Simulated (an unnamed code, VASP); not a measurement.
## One calculation of Sr3SnO, two programs

File INCAR:

```
SYSTEM = Sr3SnO
ALGO = Normal
EDIFF = 1E-6
EDIFFG = -0.005
ENCUT = 600
GGA = RP
IBRION = 2
ISIF = 3
ISMEAR = -1
LASPH = .TRUE.
LCHARG = .FALSE.
LREAL = .FALSE.
LWAVE = .FALSE.
NELM = 60
NSW = 40
PREC = Accurate
SIGMA = 0.05
```

KPOINTS

```
k-points
0
G
  5 5 5
  0 0 0
```

The input POSCAR:

```
Sr3SnO
1.0
    5.1200000000      0.0000000000      0.0000000000
    0.0000000000      5.1200000000      0.0000000000
    0.0000000000      0.0000000000      5.1200000000
Sn Sr O
1 3 1
Direct
    0.0000000000      0.0000000000      0.0000000000
    0.5000000000      0.5000000000      0.0000000000
    0.5000000000      0.0000000000      0.5000000000
    0.0000000000      0.5000000000      0.5000000000
    0.5000000000      0.5000000000      0.5000000000
```

The input input.yaml:

```yaml
crystal:
  lattice:
    - [5.12, 0.0, 0.0]
    - [0.0, 5.12, 0.0]
    - [0.0, 0.0, 5.12]
  atoms:
    - { symbol: Sn, position: [0.0, 0.0, 0.0] }
    - { symbol: Sr, position: [0.5, 0.5, 0.0] }
    - { symbol: Sr, position: [0.5, 0.0, 0.5] }
    - { symbol: Sr, position: [0.0, 0.5, 0.5] }
    - { symbol: O, position: [0.5, 0.5, 0.5] }
hamiltonian:
  xc: rpbe
  pseudopotentials: { kind: paw }
kpoints:
  mp_grid: { grid: [5, 5, 5] }
scf:
  occupations: { method: fermi_dirac, width: 0.05 }
output:
  forces: true
  stress: true
  write_density: true
  write_potential: true
  elf: true
  volumetric_format: npy
relax:
  f_tol: 0.01
  max_steps: 40
  cell: { stress_tol: 0.05 }
```

Alike in both runs: task relaxation of cell and atoms; functional RPBE; k mesh 5 × 5 × 5; occupations fermi-dirac, width 0.05 eV; no spin polarisation.

|  | VASP | unnamed code |
| --- | --- | --- |
| version | VASP 6.6.1 | unnamed code |
| potentials or method | VASP PAW PBE potentials, release 64 (Sn_d, Sr_sv, O) | unnamed-code PAW |
| plane-wave cutoff (eV) | 600 | 420 |
| valence electrons in the cell | 50 | 50 |

VASP gave:

* gap on the k mesh at the Fermi level, each at its own relaxed structure (eV): none
* relaxed volume (Å³/atom): 28.92
* relaxed cell length with the largest relative difference (Å): 5.249
* energy change over the relaxation (meV/atom): -21

Q: Estimate the unnamed code's values.

A: gap on the k mesh at the Fermi level, each at its own relaxed structure (eV): none; relaxed volume (Å³/atom): 28.82; relaxed cell length with the largest relative difference (Å): 5.243; energy change over the relaxation (meV/atom): -19.

A gap of «none» marks a metal or a gap that the smearing closes.

Caveats: the PAW data sets were made with another functional, which shifts forces and pressure a little (VASP); the plane-wave basis is chosen anew once the cell has moved, so the energies of steps on either side of that aren't comparable (unnamed code); the PAW data sets come from PBE, with cores solved anew for the run's functional, which leaves a small shift of forces and pressure (unnamed code). Zero-point motion and thermal expansion aren't in these numbers. RPBE and its kin give volumes clearly too large for solids.

Time and hardware:

|  | VASP | unnamed code |
| --- | --- | --- |
| wall time | not given | 24 s |
| run on | 1 core | 2 threads |
| processor | AMD EPYC 9R45 (Zen 5) | Intel Xeon at 2.5 GHz (Skylake/Cascade Lake) |
| launch command | `mpirun -np 1 vasp_std > vasp.out` | `dft run input.yaml --threads 2 --pin off --max-ram 5632MiB --backend cpu --events-out ev --progress --plain --runs-dir out` |

Each time is that of a single run on a host shared with other jobs, which can slow it. The unnamed code's time covers its whole relaxation, of 7 steps. The unnamed code was a development build. These times show the scale of the cost.
